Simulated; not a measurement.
# How far is this TaO₂F from the hull?

Theory: DFT PBE, scalar-relativistic, plane waves, PAW. All cells share a 420 eV cutoff and Γ-centred k meshes spaced at most about 0.3 Å⁻¹ (2π included). No spin polarisation.

The zero of energy is the elements' standard structures at the same level (F₂, O₂ as molecules); no fitted shifts are applied.

These are static total energies at zero pressure. No dispersion correction is applied, so the spacing and binding between layers, chains or molecules are poorly described (TaF5 C2/m). Spin–orbit coupling, which can matter for Ta, is left out.

The competitors are the elements and 11 reference phases of this chemical system (from databases or known types, among them Ta2O3, Ta2O5, Ta3O7F, Ta4O, Ta6O, TaF3, TaF5, TaO), relaxed at the same level; some compounds that the Crystallography Open Database lists (Ta2O, Ta3O8) aren't among them, so the margin is a lower bound.

The candidate was reached from: ErFeC2 type (Amm2), changed on relaxing.

```cif
data_structure
_symmetry_space_group_name_H-M 'P4/mmm'
_symmetry_Int_Tables_number 123
_cell_length_a 3.8832
_cell_length_b 3.8832
_cell_length_c 4.1078
_cell_angle_alpha 90.000
_cell_angle_beta 90.000
_cell_angle_gamma 90.000
_cell_volume 61.94
loop_
_atom_site_label
_atom_site_type_symbol
_atom_site_symmetry_multiplicity
_atom_site_Wyckoff_symbol
_atom_site_fract_x
_atom_site_fract_y
_atom_site_fract_z
_atom_site_occupancy
Ta1 Ta 1 a 0.00000 0.00000 0.00000 1
O1 O 2 f 0.00000 0.50000 0.00000 1
F1 F 1 b 0.00000 0.00000 0.50000 1
```

Problem. Into what would it decompose?

Solution. Its formation energy is -2.891 eV/atom. The lowest competing mixture at this composition is this:

```csv
phase,space group,source,share of atoms,ΔE_f (eV/atom)
TaF5,C2/m (No. 12),Materials Project,0.2143,-3.235
Ta3O7F,Cmmm (No. 65),Materials Project,0.7857,-2.892
```

The mixture lies at -2.966 eV/atom, and the candidate lies at least 75 meV/atom above it. The same end was reached from a Materials Project cell. Whether it is a true minimum wasn't tested by phonons.
